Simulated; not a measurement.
YPb₃: do energies and stresses tell the same story?

Method: DFT PBEsol, scalar-relativistic, plane waves, PAW.

Settings: cutoff 420 eV, Γ-centred mesh 10×10×10 on the computed 4-atom cell, Gaussian smearing of 0.10 eV; no spin polarisation.

Relaxed cell: Pm-3m, a = 4.807 Å, b = 4.807 Å, c = 4.807 Å, α = 90.00°, β = 90.00°, γ = 90.00°, 4 atoms in the primitive cell. Whether it is the stable form of this composition wasn't checked.

Energies at zero smearing and pressures from the stress tensor, at volumes with shape and atoms relaxed:
```csv
V (Å³/atom),E − E(first) (meV/atom),P (GPa)
26.105,0.00,4.05
26.938,-15.14,1.85
27.771,-19.71,0.00
28.604,-15.38,-1.57
29.437,-3.58,-2.89
```

Task: Check P = −dE/dV between neighbouring volumes, and get the bulk modulus from the pressures alone.

Result: With 1 eV/Å³ = 160.2 GPa:
```csv
middle V (Å³/atom),−ΔE/ΔV (GPa),mean P (GPa)
26.521,2.911,2.953
27.354,0.879,0.923
28.187,-0.832,-0.787
29.020,-2.269,-2.230
```

The two differ by 0.04 GPa at most. The mean of two end pressures misses the average over a step by about ΔV² P″/12, up to 0.03 GPa here; with that taken off 0.02 GPa remains. Around V = 27.771 Å³/atom, the two neighbours give B = −V ΔP/ΔV = 27.771 × 3.42 / 1.666 = 57.0 GPa, against B0 = 57.0 GPa from the Birch–Murnaghan fit of the energies.

Spin–orbit coupling is left out, which can shift energies with elements as heavy as these.

Cost: 6 runs of about 2.4 core-minutes in all, on Arm Neoverse V2 (shared hosts).